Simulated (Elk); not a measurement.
Write the native input for Elk 11.2.3 (patched build) that does the following.

```
Task                                      : single point
Functional                                : PBEsol
Potentials or basis                       : APW+lo converged
rgkmax                                    : 10
k mesh                                    : 10 × 10 × 2
Occupations                               : fermi-dirac, width 0.05 eV
Spin                                      : no spin polarisation
Local orbitals added to the species files : ["S d"]
tasks                                     : [0, 33, 43, 53]
Muffin-tin radii                          : W 2.39, S 1.87 bohr
gmaxvr                                    : 20
lmaxapw                                   : 10
lmaxo                                     : 10
nrmtscf                                   : 1.5
nxlo                                      : 2
lorbcnd                                   : yes
nempty                                    : 8
epspot                                    : 1e-06
epsengy                                   : 1e-05
maxscl                                    : 120
tforce                                    : yes
tshift                                    : no
```

WS2, a slab with vacuum:

```
CELL_PARAMETERS angstrom
3.18352 0.00000 0.00000
-1.59176 2.75701 0.00000
0.00000 0.00000 16.95058
ATOMIC_POSITIONS crystal
W 0.00000 0.00000 0.00000
S 0.33333 0.66667 0.09200
S 0.33333 0.66667 0.90800
```

One way to write it, as run:

elk.in

```
tasks
  0
  33
  43
  53

xctype
  22

rgkmax
  10.0

gmaxvr
  20.0

lmaxapw
  10

lmaxo
  10

nrmtscf
  1.5

nxlo
  2

lorbcnd
  .true.

nempty
  8

epspot
  1e-06

epsengy
  1e-05

maxscl
  120

stype
  3

swidth
  0.001837466

tforce
  .true.

plot3d
  0 0 0
  1 0 0
  0 1 0
  0 0 1
  16 16 85

tshift
  .false.

sppath
  './'

avec
  6.01597402459 0.00000000000 0.00000000000
  -3.00798701230 5.20998633368 0.00000000000
  0.00000000000 0.00000000000 32.03194986624

atoms
  2
  'W.in'
  1
  0.0000000000 0.0000000000 0.0000000000   0.000 0.000 0.000
  'S.in'
  2
  0.3333333333 0.6666666667 0.0920005100   0.000 0.000 0.000
  0.3333333333 0.6666666667 0.9079994900   0.000 0.000 0.000

ngridk
  10 10 2
```

W.in

```
 'W'                                        : spsymb
 'tungsten'                                 : spname
  -74.0000                                  : spzn
   335119.8193                              : spmass
  0.232495E-06    2.3900    42.8814    700    : rminsp, rmt, rmaxsp, nrmt
  22                                        : nstsp
   1   0   1   2.00000  T                   : nsp, lsp, ksp, occsp, spcore
   2   0   1   2.00000  T
   2   1   1   2.00000  T
   2   1   2   4.00000  T
   3   0   1   2.00000  T
   3   1   1   2.00000  T
   3   1   2   4.00000  T
   3   2   2   4.00000  T
   3   2   3   6.00000  T
   4   0   1   2.00000  T
   4   1   1   2.00000  T
   4   1   2   4.00000  T
   4   2   2   4.00000  T
   4   2   3   6.00000  T
   4   3   3   6.00000  F
   4   3   4   8.00000  F
   5   0   1   2.00000  F
   5   1   1   2.00000  F
   5   1   2   4.00000  F
   5   2   2   3.00000  F
   5   2   3   1.00000  F
   6   0   1   2.00000  F
   1                                        : apword
    0.1500   0  F                           : apwe0, apwdm, apwve
   0                                        : nlx
   8                                        : nlorb
   0   2                                    : lorbl, lorbord
    0.1500   0  F                           : lorbe0, lorbdm, lorbve
    0.1500   1  F
   1   2                                    : lorbl, lorbord
    0.1500   0  F                           : lorbe0, lorbdm, lorbve
    0.1500   1  F
   2   2                                    : lorbl, lorbord
    0.1500   0  F                           : lorbe0, lorbdm, lorbve
    0.1500   1  F
   3   2                                    : lorbl, lorbord
    0.1500   0  F                           : lorbe0, lorbdm, lorbve
    0.1500   1  F
   3   2                                    : lorbl, lorbord
    0.1500   0  F                           : lorbe0, lorbdm, lorbve
   -1.1774   0  T
   0   2                                    : lorbl, lorbord
    0.1500   0  F                           : lorbe0, lorbdm, lorbve
   -2.8962   0  T
   1   2                                    : lorbl, lorbord
    0.1500   0  F                           : lorbe0, lorbdm, lorbve
   -1.4828   0  T
   2   2                                    : lorbl, lorbord
    0.1500   0  F                           : lorbe0, lorbdm, lorbve
   -0.1560   0  T
```

S.in

```
 'S'                                        : spsymb
 'sulphur'                                  : spname
  -16.0000                                  : spzn
   58450.91931                              : spmass
  0.500000E-06    1.8700    35.5775    400    : rminsp, rmt, rmaxsp, nrmt
   7                                        : nstsp
   1   0   1   2.00000  T                   : nsp, lsp, ksp, occsp, spcore
   2   0   1   2.00000  T
   2   1   1   2.00000  T
   2   1   2   4.00000  T
   3   0   1   2.00000  F
   3   1   1   2.00000  F
   3   1   2   2.00000  F
   1                                        : apword
    0.1500   0  F                           : apwe0, apwdm, apwve
   0                                        : nlx
  4    : nlorb
   0   2                                    : lorbl, lorbord
    0.1500   0  F                           : lorbe0, lorbdm, lorbve
    0.1500   1  F
   1   2                                    : lorbl, lorbord
    0.1500   0  F                           : lorbe0, lorbdm, lorbve
    0.1500   1  F
   0   2                                    : lorbl, lorbord
    0.1500   0  F                           : lorbe0, lorbdm, lorbve
   -0.6346   0  T
   2   2
    0.3000   0  F
    0.3000   1  F
```

Potentials or basis: APW+lo converged.

Launch:

```sh
$ OMP_NUM_THREADS=4 elk
```

It gave:

```
Largest force          : 0.107 eV/Å
Band gap on the k mesh : 1.98 eV, indirect (least direct gap 2.15 eV)
```

Caveat: spin-orbit coupling is left out, which moves the levels of the heavy elements; forces at this basis size can be off by some per cent; some core charge leaks from the spheres.

It took 43 min on 4 threads of Arm Neoverse V2, with other jobs on the host, peak memory 1.7 GiB.
